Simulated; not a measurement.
Space group Pmmn:1 (No. 59). a = 3.148 Å, b = 3.620 Å, c = 8.084 Å, α = 90.00°, β = 90.00°, γ = 90.00°
```json
{"atom": "Al", "site": "2b", "symmetry": "mm2", "x": "0.0000", "y": "0.5000", "z": "0.1016"}
{"atom": "Cl", "site": "2a", "symmetry": "mm2", "x": "0.5000", "y": "0.5000", "z": "0.3088"}
{"atom": "O", "site": "2a", "symmetry": "mm2", "x": "0.5000", "y": "0.5000", "z": "0.9525"}
```

Equation of state of this AlClO structure (not necessarily the ground state), with shape and atoms relaxed at each volume where symmetry leaves them free. The calculation used DFT r2SCAN, scalar-relativistic, plane waves, PAW.

Plane waves to 500 eV, a k mesh through Γ of 8×6×4 on the computed 6-atom cell and Gaussian smearing (0.02 eV); no spin polarisation.

```csv
V (Å³/atom),E − E(largest V) (meV/atom),P (GPa),gap on mesh (eV)
14.434,2.74,1.83,6.80
14.895,-0.72,0.67,6.71
15.356,-1.58,0.01,6.64
15.816,-1.06,-0.28,6.60
16.277,0.00,-0.40,6.57
```

Problem. Fit a third-order Birch–Murnaghan equation to E(V).

Solution. V0 = 15.36 Å³/atom, B0 = 16 GPa, B0' = 23.3. B0' is unusual or poorly fixed by this range.

The cell holds layers, and where no dispersion correction was added their binding is poorly described.

Cost: 5 runs of about 7.6 core-minutes in all, on Arm Neoverse V1 (shared hosts).